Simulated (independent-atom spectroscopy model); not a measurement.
**Microprobe k-ratios of In₂HgSe₄**

Material: In₂HgSe₄, density 6.32 g/cm³ (from a cell in the Crystallography Open Database). k-ratios are calculated against notional pure-element standards by Monte Carlo with 8000 tracks; absorption is included, secondary fluorescence is not, and H to Be give no line.

Beam 15 keV at normal incidence, take-off angle 40°.

```csv
line,mass share (%),k-ratio,k / mass fraction,escaping fraction,mean depth (nm)
In Lα,30.8,0.274,0.89,0.79,260
Hg Mα,26.9,0.206,0.77,0.66,280
Se Lα,42.3,0.334,0.79,0.57,290
```

Run: 0.42 s of CPU time on 1 thread of Intel(R) Xeon(R) Processor @ 2.60GHz (shared host), peak memory 0.87 GiB. The time includes the standards where they had not yet been cached.
